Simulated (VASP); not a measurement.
Crystal: TaSe2.

```
CELL_PARAMETERS angstrom
3.50985 0.00000 0.00000
-1.75492 3.03962 0.00000
0.00000 0.00000 6.59960
ATOMIC_POSITIONS crystal
Ta 0.00000 0.00000 0.00000
Se 0.33333 0.66667 0.24661
Se 0.66667 0.33333 0.75339
```

The cell is a database's computed one.

```yaml
Program: VASP 6.6.1
Task: relaxation of cell and atoms
Functional: PBEsol
Dispersion: D3
Potentials_or_basis: VASP PAW PBE potentials, release 64 (Ta_pv, Se)
Cutoff: 600 eV
k_mesh: 9 × 9 × 4
Occupations: fermi-dirac, width 0.05 eV
Spin: no spin polarisation
```

At the start: pressure -3.6 GPa; volume 23.47 Å³/atom.

Problem. How do energy, volume and symmetry change on relaxing?

Solution. Over 24 steps the energy falls by 45.1 meV/atom and the volume is 20.29 Å³/atom (-13.6 %); space group P-3m1 (No. 164, to 0.05 Å).

Step by step:
| step | energy change (eV) | largest force (eV/Å) | pressure (GPa) | volume (Å³) |
| --- | --- | --- | --- | --- |
| 1 | 0.0000 | 0.0863 | -3.56 | 70.41 |
| 2 | -0.0081 | 1.1542 | 4.50 | 65.22 |
| 3 | -0.0354 | 0.6314 | 0.45 | 67.58 |
| 4 | -0.0678 | 0.3344 | 0.04 | 66.37 |
| 5 | -0.0722 | 0.1709 | -0.08 | 65.77 |
| 6 | -0.0820 | 0.1296 | -0.41 | 65.43 |
| 7 | -0.1058 | 0.0145 | -1.27 | 64.40 |
| 8 | -0.1256 | 0.2125 | -2.37 | 62.27 |
| 9 | -0.1291 | 0.1596 | -1.80 | 61.78 |
| 10 | -0.1313 | 0.0899 | -1.00 | 61.13 |
| 11 | -0.1314 | 0.0739 | -0.81 | 60.97 |
| 12 | -0.1325 | 0.0528 | -0.64 | 60.95 |
| 13 | -0.1345 | 0.0097 | -0.15 | 60.88 |
| 14 | -0.1338 | 0.1367 | 0.87 | 60.74 |
| 15 | -0.1350 | 0.0613 | 0.25 | 60.83 |
| 16 | -0.1352 | 0.0311 | 0.08 | 60.90 |
| 17 | -0.1353 | 0.0073 | -0.05 | 60.96 |
| 18 | -0.1353 | 0.0078 | -0.05 | 60.96 |
| 19 | -0.1353 | 0.0090 | -0.03 | 60.94 |
| 20 | -0.1353 | 0.0109 | 0.02 | 60.90 |
| 21 | -0.1353 | 0.0052 | 0.00 | 60.90 |
| 22 | -0.1353 | 0.0015 | -0.02 | 60.90 |
| 23 | -0.1353 | 0.0009 | 0.00 | 60.89 |
| 24 | -0.1353 | 0.0008 | 0.02 | 60.86 |

Final structure:
```
CELL_PARAMETERS angstrom
3.40684 0.00000 0.00000
-1.70342 2.95041 0.00000
0.00000 0.00000 6.05436
ATOMIC_POSITIONS crystal
Ta 0.00000 0.00000 0.00000
Se 0.33333 0.66667 0.27563
Se 0.66667 0.33333 0.72437
```

Caveat: the PAW data sets were made with another functional, which shifts forces and pressure a little.

Cost: the PBEsol+D3 cell relaxation behind this (3 atoms in its input) took 11 min of wall time on one MPI rank of Intel Xeon Platinum 8375C (Ice Lake). Command: `mpirun -np 1 vasp_std > vasp.out`. The host was shared with other jobs, which can slow a run.
